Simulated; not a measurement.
Lattice dynamics at Γ of NaRhO₂ (R-3m)

Perturbation theory with PBEsol on the PBEsol cell, ground state and force constants on an 8×8×8 mesh. Calculated for a static, non-magnetic cell.

The symmetry is R-3m (No. 166, trigonal); a = 3.120 Å, c = 15.224 Å in the conventional setting, 10.70 Å³ an atom. Around Na lie 6 O at 2.37 Å; around Rh lie 6 O at 2.06 Å; around O lie 3 Rh at 2.06 Å and 3 Na at 2.37 Å.

```
Na Rh O
1.0
     1.56024    0.90081    5.07464
    -1.56024    0.90081    5.07464
     0.00000   -1.80161    5.07464
Na Rh O
1 1 2
Cartesian
  0.0000 0.0000 0.0000
  0.0000 0.0000 7.6120
  0.0000 0.0000 11.6889
  0.0000 0.0000 3.5351
```

Optical modes without the longitudinal term:

| ω (cm⁻¹) | degeneracy | IR intensity, summed over the level ((D/Å)²/amu) |
| --- | --- | --- |
| 173 | 2 | 1.19 |
| 253 | 1 | 2.73 |
| 474 | 2 | 0.00 |
| 485 | 1 | 3.45 |
| 497 | 1 | 0.00 |
| 514 | 2 | 31.38 |

The zone-centre optical frequencies run from 173 to 514 cm⁻¹, none imaginary (the rest of the zone wasn't tested). With the long-range field the highest mode reaches 600 cm⁻¹. Of the real levels 4 are infrared active, the strongest at 514 cm⁻¹.

ε∞: 8.25 along x and y, 3.77 along z. With the ions relaxed, ε⁰ is 12.2 along x and y, 6.6 along z. Born charges, averaged over directions: Na +1.20, Rh +2.36, O -1.78 e.

For comparison, on the r2SCAN cell the mean ε∞ is 5.84 with r2SCAN (ground state on 8×8×8; least gap 1.72 eV), 6.61 with PBE.

The runs are scalar-relativistic, without spin-orbit coupling.

Timing: 8 timed runs behind this took 4.7 s to 3.6 min of wall time each (median 15 s), on 2 threads of Arm Neoverse V1. Among them: PBE band structure (4 atoms), 4.7 s; r2SCAN single point (4 atoms), 8.1 s; PBEsol relaxation (4 atoms), 10 s; PBE relaxation (4 atoms), 11 s; r2SCAN relaxation (4 atoms), 18 s; PBEsol phonon run, 2.3 min. The times give a sense of scale, and aren't a controlled comparison. The hosts were shared, and the program was a development build.
